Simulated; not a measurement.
Input and command of a calculation (plane waves; scalar-relativistic PAW potentials unless the input names others):

```yaml
crystal:
  lattice:
    - [10.7805115341, 0.0, 0.0]
    - [0.0, 3.6678294942, 0.0]
    - [0.0, 0.0, 4.4504162674]
  atoms:
    - { symbol: Ge, position: [0.1259048197, 0.25, 0.1433465357] }
    - { symbol: Ge, position: [0.8740951803, 0.75, 0.8735058205] }
    - { symbol: Ge, position: [0.3740951803, 0.75, 0.6433465357] }
    - { symbol: Ge, position: [0.6259048197, 0.25, 0.3735058205] }
    - { symbol: S, position: [0.8471176922, 0.25, 0.50255968] }
    - { symbol: S, position: [0.1528823078, 0.75, 0.49744032] }
    - { symbol: S, position: [0.6528823078, 0.75, 0.00255968] }
    - { symbol: S, position: [0.3471176922, 0.25, 0.99744032] }
basis:
  ecutwfc: 420
kpoints:
  mp_grid: { grid: [1, 1, 1] }
hamiltonian:
  xc: pbe
scf:
  occupations: { method: gaussian, width: 0.05 }
  max_iter: 100
output:
  forces: true
  eigenvalues: true
  stress: true
```

```bash
dft run input.yaml --threads 2 --pin off --max-ram 5120MiB --backend cpu --events-out ev --progress --plain --runs-dir out
```

Abridged log:
```
Pseudopotentials: kind: paw
Pseudopotential: Ge, paw, valence charge 14, recommended cutoff 420 eV (normal)
Pseudopotential: S, paw, valence charge 6, recommended cutoff 420 eV (normal)
Functional definition: PBE
Crystal: 8 atoms, lattice volume = 175.974 Å³
Basis set: ecut = 420 eV, 3451 PW (Γ), exchange–correlation on 150×50×60 points (8 copies of the dense FFT grid, shifted against one another)
Bands: 48, of which v1, the nominal top of the filled ones, is band 40 counted from 1 (39 counted from 0)
Symmetry: 4 space group operations
Space group: Pmn21 (ITA 31), of the structure as read, at distance tolerance 5.6e-5 Å
k-points: 1
Initial density: superposition of atomic densities (neutral atoms: chi_scale 0, normalization atom), corrected by the library's trained network
Initial wavefunctions: pseudopotential atomic-orbital guess
Functional: x = pbe(κ = 0.804, μ = 0.21951497), c = pbe(β = 0.06672455)
SCF iter   1: F=—  HF=-20782.985218 eV  |F-HF|=—  |Δ(HF+E_count)|=         —  Δρ=2.43e-2  dr2=1.44e0  ethr=1.77e-3  ⟨swp⟩=5.0  Hψ=171  notcnv=0
SCF iter   2: F=—  HF=-20782.728041 eV  |F-HF|=—  |Δ(HF+E_count)|=   2.57e-1  Δρ=1.07e-2  dr2=1.92e-1  ethr=1.77e-3  ⟨swp⟩=2.0  Hψ=72  notcnv=0  defer=2
SCF iter   3: F=—  HF=-20782.765062 eV  |F-HF|=—  |Δ(HF+E_count)|=   3.70e-2  Δρ=4.71e-3  dr2=3.93e-2  ethr=2.39e-4  ⟨swp⟩=3.0  Hψ=72  notcnv=0  defer=2
SCF iter   4: F=—  HF=-20782.789924 eV  |F-HF|=—  |Δ(HF+E_count)|=   2.49e-2  Δρ=9.83e-4  dr2=1.84e-3  ethr=4.91e-5  ⟨swp⟩=2.0  Hψ=72  notcnv=0
automatic band count: iteration 4 solves 46 bands in place of 48: the levels show a gap, and the empty bands left out lie too high to hold charge; the band table lists the bands solved (type scf.n_extra_bands for more)
SCF iter   5: F=—  HF=-20782.790517 eV  |F-HF|=—  |Δ(HF+E_count)|=   5.94e-4  Δρ=3.49e-4  dr2=1.73e-4  ethr=2.30e-6  ⟨swp⟩=2.0  Hψ=86  notcnv=0
SCF iter   6: F=—  HF=-20782.790738 eV  |F-HF|=—  |Δ(HF+E_count)|=   2.21e-4  Δρ=9.74e-5  dr2=1.37e-5  ethr=2.17e-7  ⟨swp⟩=2.0  Hψ=86  notcnv=0
SCF iter   7: F=—  HF=-20782.790860 eV  |F-HF|=—  |Δ(HF+E_count)|=   1.22e-4  Δρ=2.41e-5  dr2=1.69e-6  ethr=1.71e-8  ⟨swp⟩=3.0  Hψ=86  notcnv=0
SCF iter   8: F=—  HF=-20782.790861 eV  |F-HF|=—  |Δ(HF+E_count)|=   1.41e-6  Δρ=1.15e-5  dr2=5.46e-7  ethr=2.11e-9  ⟨swp⟩=2.0  Hψ=66  notcnv=0
SCF iter   9: F=-20782.790861 eV  HF=-20782.790861 eV  |F-HF|=1.93e-8  |Δ(HF+E_count)|=   8.10e-8  Δρ=2.75e-6  dr2=1.73e-8  ethr=1.25e-10  ⟨swp⟩=4.0  Hψ=170  notcnv=0
SCF 1 converged in 9 iterations: F = -20782.790861 eV  dr2 = 1.73e-8
SCF converged after 9 iterations
Free energy (F): -20782.790861 eV
Harris-Foulkes:  -20782.790861 eV  (|F-HF|=1.93e-8)
Internal energy: -20782.790861 eV  (E = F + TS)
E sigma→0 (E₀):  -20782.790861 eV
Fermi energy:    7.496875 eV
--- Forces (eV/Å), atoms counted from 1 ---
  atom   1  Ge     0.30865385     0.00000000    -1.59363381
  atom   2  Ge    -0.42215460     0.00000000     1.30468441
  atom   3  Ge    -0.30865385     0.00000000    -1.59363381
  atom   4  Ge     0.42215460     0.00000000     1.30468441
  atom   5  S      2.08150131     0.00000000    -1.81815850
  atom   6  S     -1.96058468     0.00000000     2.10710824
  atom   7  S     -2.08150131     0.00000000    -1.81815850
  atom   8  S      1.96058468     0.00000000     2.10710824
--- Stress (GPa, compression-positive) ---
        9.564682       0.000000       0.000000
        0.000000      12.877347       0.000000
        0.000000       0.000000      13.817661
  P = ⅓ Tr σ = 12.0866 GPa (120.866 kbar)
```

Q: What is wrong with this input?

A: The fault is one k-point for a small cell (kpoints.mp_grid.grid: [4, 8, 6] → [1, 1, 1], the first being the value of the sound run). Setting it back cures it. The run converged all the same, with an energy at zero smearing 940 meV/atom above the reference's, pressure 12.09 GPa, largest force 2.878 eV/Å, gap on the mesh 0.99 eV, so convergence alone doesn't show that an input is right. A reference run from the same start on usual settings converged with pressure 0.04 GPa, largest force 0.207 eV/Å, gap on the mesh 1.24 eV.

The run took 1.2 s on 2 threads of Intel(R) Xeon(R) Processor @ 2.70GHz, with other jobs on the host, peak memory 0.34 GiB.